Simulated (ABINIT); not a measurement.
Runs of ABINIT 10.8.3 (patched build) on TiS2. The structure is trigonal, space group P-3m1 (No. 164). Conventional cell: a = 3.412 Å, b = 3.412 Å, c = 5.695 Å, α = 90.00°, β = 90.00°, γ = 120.00°. Around Ti (site symmetry -3m) lie 6 S at 2.43 Å. S (site symmetry 3m) has 3 Ti at 2.43 Å as nearest neighbours. 

| task | level | potentials or basis | k mesh | cutoff (eV) | fine-grid cutoff | mesh quality | gap on the mesh (eV) | pressure (GPa) | largest force (eV/Å) |
| --- | --- | --- | --- | --- | --- | --- | --- | --- | --- |
| band structure | SOGGA | JTH PAW PBE v2.0 | 9 × 9 × 5 | 544 | 1088.46 eV | not flagged | none | -4.5 | 0.28 |
| single point | r2SCAN | JTH PAW PBE v2.0 | 5 × 5 × 3 | 653 | 1251.72 eV | coarse | (a) | 2.0 | 0.29 |
| single point | PBE | JTH PAW PBE v2.0 | 12 × 12 × 6 | 544 | 1088.46 eV | not flagged | none | (b) | 0.13 |
| band structure | WC | JTH PAW PBE v2.0 | 9 × 9 × 5 | 544 | 1088.46 eV | not flagged | none | -3.2 | (c) |

Alike in all rows: no spin polarisation; cell as given; smearing fermi-dirac 0.05 eV.

Task: Fill in the values left out.

Result: (a) 0.15; (b) 0.4; (c) 0.23.

Caveats: some runs use coarse meshes; the PAW data sets were made with another functional, which shifts forces and pressure a little (some runs); an odd mesh through Γ misses points on the zone boundary, where band edges often lie (some runs).

A gap of «none» marks a metal or a gap under the smearing width.

Wall times with 3 atoms in the input: r2SCAN single point, 93 s; WC band structure, 2.1 min; SOGGA band structure, 2.3 min; PBE single point, 2.4 min. They ran on one thread of Arm Neoverse V1. Launch command: `abinit run.abi > log 2>&1`. This isn't a like-for-like benchmark. The hosts were shared with other jobs, which can slow a run.
